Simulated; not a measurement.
## One relaxed cell of CsBe2BO3F2 at several levels

A database entry relaxed whole under r2SCAN at zero pressure (R32, No. 155):

```xyz
9
Lattice="2.2289 1.2869 7.1226 -2.2289 1.2869 7.1226 0.0000 -2.5737 7.1226" Properties=species:S:1:pos:R:3 pbc="T T T"
Cs    0.0000    0.0000    0.0000
Be    0.0000    0.0000    4.1127
Be    0.0000    0.0000   17.2552
B     0.0000    0.0000   10.6840
O    -0.6862   -1.1885   10.6840
O     1.3724    0.0000   10.6840
O    -0.6862    1.1885   10.6840
F     0.0000    0.0000    5.6454
F     0.0000    0.0000   15.7225
```

Its volume is 13.62 Å³ an atom, +0.3 % against the entry's 13.58, a measured cell (2009, 293 K).

Single points on this cell with plane-wave PAW DFT (r2SCAN 500 eV, hybrids 420 eV; fermi-dirac occupations of width 0.020 eV; no moments): r2SCAN on a 8×8×8 Γ-centred mesh; r2SCAN with spin-orbit coupling on a 2×2×2 Γ-centred mesh; HSE06 on a 4×4×4 Γ-centred mesh; PBE0 on a 4×4×4 Γ-centred mesh.

Question: How do gap, pressure and charges move from level to level?

Answer: The runs give:

```csv
level,"gap (eV), or kind",pressure (GPa),Bader charge of Cs (e),Bader charge of Be (e),Bader charge of B (e),Bader charge of O (e),Bader charge of F (e)
r2SCAN,6.67,0.0,+0.93,+1.77,+2.42,-1.69,-0.91
r2SCAN with spin-orbit coupling,6.67,0.0,+0.93,+1.77,+2.42,-1.69,-0.91
HSE06,its mesh misses the band edges,0.0,+0.94,+1.76,+2.41,-1.68,-0.91
PBE0,its mesh misses the band edges,0.0,+0.94,+1.76,+2.41,-1.68,-0.91
```

Under r2SCAN the gap is 6.67 eV, over mesh and band path. Spin-orbit coupling moves the r2SCAN gap by +0.00 eV.

Caveats: the relaxation kept the start's symmetry; hybrid pressures are good to a few tenths of a GPa; pressure is positive in compression.

Timing: 5 timed runs behind this (inputs of 9 atoms) took 21 to 90 s of wall time each (median 40 s), on 4 threads of Intel Xeon 6975P-C (Granite Rapids). Launch command: `dft run input.yaml --threads 4 --pin off --max-ram 10240MiB --backend cpu --events-out ev --progress --plain --runs-dir out`. The hosts were shared with other jobs. The program was a development build.
